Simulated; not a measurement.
Input and command of a calculation (plane waves; scalar-relativistic PAW potentials unless the input names others):

```yaml
crystal:
  lattice:
    - [0.0, 3.1485998695, 3.1485998695]
    - [3.1485998695, 0.0, 3.1485998695]
    - [3.1485998695, 3.1485998695, 0.0]
  atoms:
    - { symbol: li, position: [0.25, 0.25, 0.25] }
    - { symbol: Pb, position: [0.0, 0.0, 0.0] }
basis:
  ecutwfc: 420
kpoints:
  mp_grid: { grid: [10, 10, 10] }
hamiltonian:
  xc: pbe
scf:
  occupations: { method: gaussian, width: 0.1 }
  max_iter: 75
output:
  forces: true
  eigenvalues: true
  stress: true
```

```bash
dft run input.yaml --threads 2 --pin off --max-ram 5120MiB --backend cpu --events-out ev --progress --plain --runs-dir out
```

Q: Will this input run?

A: The program refuses it, because of an unknown element (crystal.atoms[0].symbol: "Li" → "li"). With the sound run's settings it is accepted.

Abridged log:
```
Error: YAML parse error: error: line 7 column 17: `li` is not an element symbol (H … Og, case-exact)
 --> <input>:7:17
  |
5 |     - [3.1485998695, 3.1485998695, 0.0]
6 |   atoms:
7 |     - { symbol: li, position: [0.25, 0.25, 0.25] }
  |                 ^ `li` is not an element symbol (H … Og, case-exact)
8 |     - { symbol: Pb, position: [0.0, 0.0, 0.0] }
9 | basis:
  |
```